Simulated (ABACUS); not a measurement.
The system is SiOs.

```
Os Si
1.0
     2.93779    0.00000    0.00000
     0.00000    2.93779    0.00000
     0.00000    0.00000    2.93779
Os Si
1 1
Direct
  0.00000 0.00000 0.00000
  0.50000 0.50000 0.50000
```

The cell comes from a database or a generator and needn't be the stable form of this composition.

```yaml
Program: ABACUS 3.10.1
Task: single point
Functional: PBE
Potentials_or_basis: PseudoDojo NC SR 0.4.1 PBE standard
Cutoff: 1361 eV
Density_cutoff: 5442 eV
Basis: DZP LCAO (the cutoffs set its grid)
k_mesh: 9 × 9 × 9
Occupations: fermi-dirac, width 0.05 eV
Spin: no spin polarisation
```

On this cell: pressure 8.0 GPa; largest force zero by symmetry; band gap on the k mesh none (metal or under the smearing width).

The same run follows on a disturbed copy (atoms moved at random, drawn with an rms of 0.05 Å):

```
Os Si
1.0
     2.93779    0.00000    0.00000
     0.00000    2.93779    0.00000
     0.00000    0.00000    2.93779
Os Si
1 1
Cartesian
  0.0103 -0.0349 0.0707
  1.4818 1.4317 1.4647
```

What changes?

The energy (extrapolated to zero smearing) moves by +8.8 meV/atom; pressure 8.7 GPa; largest force 0.472 eV/Å; band gap on the k mesh none (metal or under the smearing width).

Forces in eV/Å, atoms in the order of the input:
```
Os   0.017 -0.015 -0.471
Si  -0.017  0.015  0.471
```

Stress tensor (GPa, compression positive):
```
 8.81  0.00 -0.07
 0.00  8.79  0.06
-0.07  0.06  8.45
```

Caveats: the atomic orbitals were generated for these runs and aren't a published set; the basis of atomic orbitals isn't converged, which shifts pressures, moduli and gaps.

Timing: of two timed runs behind this (PBE single point; inputs of 2 atoms), the shorter needed 3.8 s of wall time and the longer 8.8 s, on 4 MPI ranks of AMD EPYC 7B13 (Zen 3). Launch command: `OMP_NUM_THREADS=1 mpirun -np 4 abacus > log`. The hosts were shared with other jobs, which can slow a run.
